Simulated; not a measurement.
# LaSF (database structure): how the settings move a relaxation

Aim: see which settings change the result for LaSF (database structure), by how much, and at what cost.

Method: reference: DFT r2SCAN, plane waves, PAW, scalar-relativistic, no spin polarisation.

1 further run of the same task is left out (it didn't finish).

## Step 1: The structure to begin with

It takes space group P4/nmm (No. 129, tetragonal). The conventional cell has a = 4.050 Å, b = 4.050 Å, c = 6.987 Å, α = 90.00°, β = 90.00°, γ = 90.00°. Around F (site symmetry -4m2) lie 4 La at 2.59 Å. Around La (site symmetry 4mm) lie 4 F at 2.59 Å and 5 S at 2.92 to 2.99 Å. S (site symmetry 4mm) is surrounded by 5 La at 2.92 to 2.99 Å.

Structure file:

```cif
data_structure
_symmetry_space_group_name_H-M 'P 1'
_symmetry_Int_Tables_number 1
_cell_length_a 4.0499
_cell_length_b 4.0499
_cell_length_c 6.9871
_cell_angle_alpha 90.000
_cell_angle_beta 90.000
_cell_angle_gamma 90.000
_cell_volume 114.60
loop_
_atom_site_label
_atom_site_type_symbol
_atom_site_fract_x
_atom_site_fract_y
_atom_site_fract_z
_atom_site_occupancy
F1 F 0.75000 0.25000 0.00000 1
F2 F 0.25000 0.75000 0.00000 1
La1 La 0.25000 0.25000 0.23050 1
La2 La 0.75000 0.75000 0.76950 1
S1 S 0.25000 0.25000 0.64800 1
S2 S 0.75000 0.75000 0.35200 1
```

## Step 2: Baseline

File input.yaml:

```yaml
crystal:
  lattice:
    - [4.04986552, 0.0, 0.0]
    - [0.0, 4.04986552, 0.0]
    - [0.0, 0.0, 6.98706563]
  atoms:
    - { symbol: F, position: [0.75, 0.25, 0.0] }
    - { symbol: F, position: [0.25, 0.75, 0.0] }
    - { symbol: La, position: [0.25, 0.25, 0.2305] }
    - { symbol: La, position: [0.75, 0.75, 0.7695] }
    - { symbol: S, position: [0.25, 0.25, 0.648] }
    - { symbol: S, position: [0.75, 0.75, 0.352] }
  symmetry: { tolerance: 0.0003 }
kpoints:
  mp_grid: { grid: [5, 5, 3], shift: [0, 0, 0] }
magnetization:
  spin_polarized: false
scf:
  occupations: { method: fermi_dirac }
hamiltonian:
  pseudopotentials: { kind: paw }
  xc: r2scan
basis:
  ecutwfc: 500
output:
  forces: true
  stress: true
  eigenvalues: true
relax:
  max_steps: 40
  cell: {}
```

Launch:

```console
dft run input.yaml --threads 1 --pin off --max-ram 2560MiB --backend cpu --events-out ev --progress --plain --runs-dir out
```

Output, cut to the lines that bear on the results:

```text
Warning: RAYON_NUM_THREADS=1 ignored (pool sized by the plan → 1); use --threads N
[...]
Pseudopotentials: kind: paw
Pseudopotential: F, paw, valence charge 7, recommended cutoff 500 eV (meta_gga), F.paw
Pseudopotential: La, paw, valence charge 11, recommended cutoff 500 eV (meta_gga), La.paw
Pseudopotential: S, paw, valence charge 6, recommended cutoff 500 eV (meta_gga), S.paw
Functional definition: r2SCAN
[...]
Crystal: 6 atoms, lattice volume = 114.598 Å³
Basis set: ecut = 500 eV, 2961 PW (Γ), exchange–correlation on 120×120×216 points (64 copies of the dense FFT grid, shifted against one another)
Bands: 30, of which v1, the nominal top of the filled ones, is band 24 counted from 1 (23 counted from 0)
Symmetry: 16 space group operations
Space group: P4/nmm (ITA 129), of the structure as read, at distance tolerance 1.5e-3 Å
k-points: 12 of 75
[...]
SCF iter   1: F=—  HF=-15975.357639 eV  |F-HF|=—  |Δ(HF+E_count)|=         —  Δρ=1.07e-2  dr2=1.59e-1  dr2_τ=8.63e-2  ethr=1.77e-3  ⟨swp⟩=5.8  Hψ=1666  notcnv=0
[...]
relax step   1: F+E_penalty+E_count = -15975.44428553 eV  Δ(F+E_penalty+E_count) = +0.000e0 eV  max|allowed force component| = 1.775e-1 eV/Å  Δτ_max = 0.0000 Å  P = -0.008 GPa  Ω = 114.598 Å³  (7 SCF iters, dr2 threshold 1.00e-7 eV, accepted)
[...]
E sigma→0 (E₀):  -15975.448778 eV
Entropy (-TS):   -0.000013 eV (-0.002 meV/atom)
Fermi energy:    9.995670 eV
[...]
--- Forces (eV/Å), atoms counted from 1 ---
  atom   1  F      0.00000000     0.00000000    -0.00000000
  atom   2  F      0.00000000     0.00000000     0.00000000
  atom   3  La     0.00000000     0.00000000    -0.00037146
  atom   4  La     0.00000000     0.00000000     0.00037146
  atom   5  S      0.00000000     0.00000000     0.00012019
  atom   6  S      0.00000000     0.00000000    -0.00012019
[...]
--- Stress (GPa, compression-positive) ---
       -0.005185       0.000000       0.000000
        0.000000      -0.005185       0.000000
        0.000000       0.000000      -0.000586
  P = ⅓ Tr σ = -0.0037 GPa (-0.037 kbar)
--- Band table (eV; the first three rows and the last of 12) ---
[...]
--- Relaxed structure (5 steps of the walk, 4 accepted, 1 SCFs on fresh bases) ---
  F+E_penalty+E_count = -15975.44878429 eV   max|allowed force component| = 3.715e-4 eV/Å   (the final SCF, on the basis selected at the relaxed cell)
  cell:  # Å, volume = 114.6072 Å³
    - [4.054657948026765, 0.0, 0.0]
    - [0.0, 4.054657948026765, 0.0]
    - [0.0, 0.0, 6.9711337445274175]
  atoms:
    - { symbol: F, position: [0.7499999999999999, 0.24999999999999997, -2.0689699699405015e-20] }
    - { symbol: F, position: [0.24999999999999997, 0.7499999999999999, -2.068969969940485e-20] }
    - { symbol: La, position: [0.24999999999999997, 0.24999999999999997, 0.22994192488205817] }
    - { symbol: La, position: [0.7499999999999999, 0.7499999999999999, 0.7700580751179419] }
    - { symbol: S, position: [0.24999999999999997, 0.24999999999999997, 0.6516175534349969] }
    - { symbol: S, position: [0.7499999999999999, 0.7499999999999999, 0.34838244656500295] }
```

Wall time 23 s (1 thread of Intel Xeon 6975P-C (Granite Rapids), shared host); peak memory 0.65 GiB.

## Step 3: Changed: xc_grid 1

Edit input.yaml of step 2 so:

```diff
@@ -24,2 +24,3 @@
   ecutwfc: 500
+  xc_grid: 1
 output:
@@ -28,2 +29,6 @@
   eigenvalues: true
+  write_density: true
+  write_potential: true
+  elf: true
+  volumetric_format: npy
 relax:
```

Launch:

```console
dft run input.yaml --threads 1 --pin off --max-ram 2560MiB --backend cpu --events-out ev --progress --plain --runs-dir out
```

Output, cut to the lines that bear on the results:

```text
Warning: RAYON_NUM_THREADS=1 ignored (pool sized by the plan → 1); use --threads N
[...]
Pseudopotentials: kind: paw
Pseudopotential: F, paw, valence charge 7, recommended cutoff 500 eV (meta_gga), F.paw
Pseudopotential: La, paw, valence charge 11, recommended cutoff 500 eV (meta_gga), La.paw
Pseudopotential: S, paw, valence charge 6, recommended cutoff 500 eV (meta_gga), S.paw
Functional definition: r2SCAN
[...]
Crystal: 6 atoms, lattice volume = 114.598 Å³
Basis set: ecut = 500 eV, 2961 PW (Γ)
Bands: 30, of which v1, the nominal top of the filled ones, is band 24 counted from 1 (23 counted from 0)
Symmetry: 16 space group operations
Space group: P4/nmm (ITA 129), of the structure as read, at distance tolerance 1.5e-3 Å
k-points: 12 of 75
[...]
SCF iter   1: F=—  HF=-15975.358443 eV  |F-HF|=—  |Δ(HF+E_count)|=         —  Δρ=1.06e-2  dr2=1.59e-1  dr2_τ=8.63e-2  ethr=1.77e-3  ⟨swp⟩=5.8  Hψ=1666  notcnv=0
[...]
--- Stress (GPa, compression-positive) ---
       -0.004342       0.000000       0.000000
        0.000000      -0.004342       0.000000
        0.000000       0.000000      -0.000861
  P = ⅓ Tr σ = -0.0032 GPa (-0.032 kbar)
--- Band table (eV; the first three rows and the last of 12) ---
[...]
--- Relaxed structure (5 steps of the walk, 4 accepted, 1 SCFs on fresh bases) ---
  F+E_penalty+E_count = -15975.44967432 eV   max|allowed force component| = 4.717e-4 eV/Å   (the final SCF, on the basis selected at the relaxed cell)
  cell:  # Å, volume = 114.6254 Å³
    - [4.054282299628495, -7.903503658233136e-35, 0.0]
    - [-7.903503658233136e-35, 4.054282299628495, 0.0]
    - [0.0, 0.0, 6.9735327359012755]
  atoms:
    - { symbol: F, position: [0.75, 0.25, 4.410274747941043e-34] }
    - { symbol: F, position: [0.25, 0.75, -1.1025686869852608e-34] }
    - { symbol: La, position: [0.25, 0.25, 0.23009817323719486] }
    - { symbol: La, position: [0.75, 0.75, 0.7699018267628053] }
    - { symbol: S, position: [0.25, 0.25, 0.6514252198654704] }
    - { symbol: S, position: [0.75, 0.75, 0.34857478013452975] }
```

Wall time 20 s (1 thread of Intel Xeon 6975P-C (Granite Rapids), shared host); peak memory 0.46 GiB.

Changing the numerical grids leaves the energy as it was (-0.1 meV/atom).

## Step 4: Changing settings: n_extra_bands 8, eigensolver.kind davidson, basis.precision f64

Edit input.yaml of step 2 so:

```diff
@@ -19,2 +19,4 @@
   occupations: { method: fermi_dirac }
+  n_extra_bands: 8
+  eigensolver: { kind: davidson }
 hamiltonian:
@@ -24,2 +26,3 @@
   ecutwfc: 500
+  precision: f64
 output:
```

Launch:

```console
dft run input.yaml --threads 1 --pin off --max-ram 2560MiB --backend cpu --events-out ev --progress --plain --runs-dir out
```

Output, cut to the lines that bear on the results:

```text
Warning: RAYON_NUM_THREADS=1 ignored (pool sized by the plan → 1); use --threads N
scf.n_extra_bands = 8 over 24 filled bands (N_el = 48.0): the run solves 32 bands
[...]
Pseudopotentials: kind: paw
Pseudopotential: F, paw, valence charge 7, recommended cutoff 500 eV (meta_gga), F.paw
Pseudopotential: La, paw, valence charge 11, recommended cutoff 500 eV (meta_gga), La.paw
Pseudopotential: S, paw, valence charge 6, recommended cutoff 500 eV (meta_gga), S.paw
Functional definition: r2SCAN
[...]
Crystal: 6 atoms, lattice volume = 114.598 Å³
Basis set: ecut = 500 eV, 2961 PW (Γ), exchange–correlation on 120×120×216 points (64 copies of the dense FFT grid, shifted against one another)
Bands: 32, of which v1, the nominal top of the filled ones, is band 24 counted from 1 (23 counted from 0)
Symmetry: 16 space group operations
Space group: P4/nmm (ITA 129), of the structure as read, at distance tolerance 1.5e-3 Å
[...]
        0.000000      -0.005151       0.000000
        0.000000       0.000000      -0.000506
  P = ⅓ Tr σ = -0.0036 GPa (-0.036 kbar)
--- Band table (eV; the first three rows and the last of 12) ---
[...]
--- Relaxed structure (5 steps of the walk, 4 accepted, 1 SCFs on fresh bases) ---
  F+E_penalty+E_count = -15975.44878431 eV   max|allowed force component| = 2.961e-4 eV/Å   (the final SCF, on the basis selected at the relaxed cell)
  cell:  # Å, volume = 114.6071 Å³
    - [4.054656990683946, 8.091682316762496e-35, 0.0]
    - [8.091682316762496e-35, 4.054656990683946, 0.0]
    - [0.0, 0.0, 6.971133635659053]
  atoms:
    - { symbol: F, position: [0.7499999999999999, 0.25, 1.3782108587315763e-34] }
    - { symbol: F, position: [0.25, 0.7499999999999999, -1.9294952022242065e-34] }
    - { symbol: La, position: [0.25, 0.25, 0.2299411436843857] }
    - { symbol: La, position: [0.7499999999999999, 0.7499999999999999, 0.7700588563156145] }
    - { symbol: S, position: [0.25, 0.25, 0.6516170625200972] }
    - { symbol: S, position: [0.7499999999999999, 0.7499999999999999, 0.3483829374799033] }
```

Run time: 32 s. Hardware: 1 thread of Intel Xeon 6975P-C (Granite Rapids), shared host; peak memory 0.65 GiB.

With the changed band count, solver and arithmetic precision the energy agrees within 0.5 meV/atom. Cost: 53 SCF cycles against 35.

## Step 5: Changed: chi_scale 0.0, hubbard.sites [{species: La, l: f, u_eff: 1.0}], hubbard.double_counting fll, ecutwfc 350 eV

Edit input.yaml of step 2 so:

```diff
@@ -19,2 +19,3 @@
   occupations: { method: fermi_dirac }
+  initial_density: { chi_scale: 0.0 }
 hamiltonian:
@@ -22,4 +23,5 @@
   xc: r2scan
+  hubbard: { sites: [{ species: La, l: f, u_eff: 1.0 }], double_counting: fll }
 basis:
-  ecutwfc: 500
+  ecutwfc: "350 eV"
 output:
```

Launch:

```console
dft run input.yaml --threads 1 --pin off --max-ram 2560MiB --backend cpu --events-out ev --progress --plain --runs-dir out
```

Output, cut to the lines that bear on the results:

```text
Warning: basis.ecutwfc = 350 eV is below the records' recommended 500 eV, and the density's cutoff is lower with it unless basis.ecutrho_ratio is high enough to keep the records' density cutoff: compare with a run at a higher cutoff
Warning: RAYON_NUM_THREADS=1 ignored (pool sized by the plan → 1); use --threads N
[...]
F: projections on atomic orbitals take those of the free atom [He] 2s2 2p5, of charge +0.00 (hamiltonian.pseudopotentials.projection_atoms); the dataset's partial waves leave at most 1.6e-8 of an orbital's norm unspanned inside its sphere
La: projections on atomic orbitals take those of the free atom [Kr 4d10] 4f0 5s2 5p6 5d1 6s2, of charge +0.00 (hamiltonian.pseudopotentials.projection_atoms); the dataset's partial waves leave at most 1.9e-5 of an orbital's norm unspanned inside its sphere
[...]
  atom   6  S      0.00000000     0.00000000     0.00046641
[...]
--- Stress (GPa, compression-positive) ---
        0.021873       0.000000       0.000000
        0.000000       0.021873       0.000000
        0.000000       0.000000      -0.013838
  P = ⅓ Tr σ = 0.0100 GPa (0.100 kbar)
--- Band table (eV; the first three rows and the last of 12) ---
[...]
Occupation matrices written to <dir>
--- Relaxed structure (7 steps of the walk, 6 accepted, 2 SCFs on fresh bases) ---
  F+E_penalty+E_count = -15975.05132465 eV   max|allowed force component| = 4.664e-4 eV/Å   (the final SCF, on the basis selected at the relaxed cell)
  cell:  # Å, volume = 114.9168 Å³
    - [4.058114029855816, -7.903503658233136e-35, 0.0]
    - [-7.903503658233136e-35, 4.058114029855816, 0.0]
    - [0.0, 0.0, 6.978065392514048]
  atoms:
    - { symbol: F, position: [0.75, 0.25, -2.1982805930617908e-20] }
    - { symbol: F, position: [0.25, 0.75, -2.1982805930617796e-20] }
    - { symbol: La, position: [0.25, 0.25, 0.22984264350393008] }
    - { symbol: La, position: [0.75, 0.75, 0.7701573564960701] }
    - { symbol: S, position: [0.25, 0.25, 0.6518305143151423] }
    - { symbol: S, position: [0.75, 0.75, 0.34816948568485795] }
```

It took 27 s on 1 thread of Intel Xeon 6975P-C (Granite Rapids), shared host; peak memory 0.55 GiB.

Changing the start, Hubbard U and cutoff moves the energy by +66.2 meV/atom, and the final volume goes from 114.61 to 114.92 Å³. The U term adds an energy of its own, so the shift says nothing about which run is better. The log warns that the cutoff is under what these potentials recommend, so the shift holds truncation error.

## Step 6: Side by side

| run | ending | energy change | pressure (GPa) | gap (eV) | force (eV/Å) | cycles | time |
| --- | --- | --- | --- | --- | --- | --- | --- |
| reference | converged | 0 | 0.0 | 1.87 | 0.00 | 35 | 23 s |
| 1: xc_grid 1 | converged | -0.1 meV/atom | 0.0 | 1.87 | 0.00 | 35 | 20 s |
| 2: n_extra_bands 8, eigensolver.kind davidson, basis.precision f64 | converged | 0.0 meV/atom | 0.0 | 1.87 | 0.00 | 53 | 32 s |
| 3: chi_scale 0.0, hubbard.sites [{species: La, l: f, u_eff: 1.0}], hubbard.double_counting fll, ecutwfc 350 eV | converged | +66.2 meV/atom (U changed: no physical gain or loss) | 0.0 | 1.88 | 0.00 | 51 | 27 s |

Times don't compare one to one where runs were asked for different outputs or read a saved state (see the inputs); cycles may leave out searches for a lower state.

What this shows: Of the converged runs whose energies compare with the reference's, «xc_grid 1» moves the energy most (-0.1 meV/atom). Run 3 ran under the cutoff that the potentials recommend, as the log warns, so basis error is mixed into its values. A changed U is a change of model: its shifts are not errors of convergence. The gap of the reference lacks spin-orbit coupling, though the cell holds La.
